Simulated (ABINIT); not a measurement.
The system is SrFeO3.

```xyz
5
Lattice="3.8288 0.0000 0.0000 0.0000 3.8288 0.0000 0.0000 0.0000 3.8288" Properties=species:S:1:pos:R:3 pbc="T T T"
Sr    0.0000    0.0000    0.0000
Fe    1.9144    1.9144    1.9144
O     1.9144    1.9144    0.0000
O     1.9144    0.0000    1.9144
O     0.0000    1.9144    1.9144
```

The cell is a database's computed one.

Base run:

| Item | Value |
| --- | --- |
| Program | ABINIT 10.8.3 (patched build) |
| Functional | LDA |
| Potentials or basis | PseudoDojo NC SR LDA v0.4 stringent |
| Cutoff | 1769 eV |
| k mesh | 5 × 5 × 5 |
| Occupations | fermi-dirac, width 0.05 eV |
| Spin | collinear spin, ferromagnetic start |
| Starting moments | [0.0, 3.0, 0.0, 0.0, 0.0] μB |

Its results: pressure -13.4 GPa; net moment 3.10 μB per cell; site moments Sr +0.01; Fe +2.57; O +0.15 μB.

The run is repeated on the same cell with these changes: k mesh from 5 × 5 × 5 to 8 × 8 × 8, shifted. What comes out?

Pressure -12.4 GPa; net moment 3.33 μB per cell; site moments Sr +0.01; Fe +2.71; O +0.18 μB.

Caveats: a cell with one magnetic atom can't hold antiferromagnetic order, which such compounds often take.

Time and hardware: of two timed runs behind this (inputs of 5 atoms), the shorter took 85 s of wall time and the longer 7.2 min, on 4 MPI ranks of Arm Neoverse V1. Of these: LDA single point, 85 s. The hosts were shared with other jobs.
